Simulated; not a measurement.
# SrO and BaO: one element swapped

```xyz
2
Lattice="0.0000 2.6141 2.6141 2.6141 0.0000 2.6141 2.6141 2.6141 0.0000" Properties=species:S:1:pos:R:3 pbc="T T T"
Sr    0.0000    0.0000    0.0000
O     2.6141    2.6141    2.6141
```

All energies were calculated with an electronic-structure code (r2SCAN; 500 eV; 8×8×8 Γ-centred mesh; fermi-dirac occupations of width 0.100 eV). Spin: none. Single points at fixed atoms.

Now every Sr is replaced by Ba on the same fractional sites, and the cell goes from 17.86 to 21.14 Å³ an atom (a = 3.910 Å, b = 3.910 Å, c = 3.910 Å, α = 60.00°, β = 60.00°, γ = 60.00°; 8×8×8 Γ-centred mesh, cold occupations of width 0.057 eV).

Question: How do gap, charges, pressure and binding respond?

Answer: The runs give:

| quantity | SrO | BaO |
| --- | --- | --- |
| gap on the mesh (eV) | 3.81 | 2.35 |
| pressure (GPa) | -3.4 | 0.6 |
| formation energy (eV/atom) | -2.971 | -2.760 |

Mean Bader charges in e: Sr +1.54 becomes Ba +1.48; O -1.54 → -1.48. Ba is about as electronegative as Sr (Pauling 0.89 against 0.95), and the charges barely move. The gap on the mesh goes from 3.81 to 2.35 eV. At these unrelaxed cells the formation energy of SrO is the lower, by 0.21 eV an atom.

Origins: SrO, a database entry at a slightly scaled volume; BaO, a database entry at a slightly scaled volume.

Caveats: atoms and cells are not relaxed; pressure is positive in compression; a dash marks a value that doesn't apply or isn't given.

Run times: of two timed runs behind this (inputs of 2 atoms), the shorter took 7.3 s of wall time and the longer 8.9 s, on one thread (processor not recorded). The program was a development build.
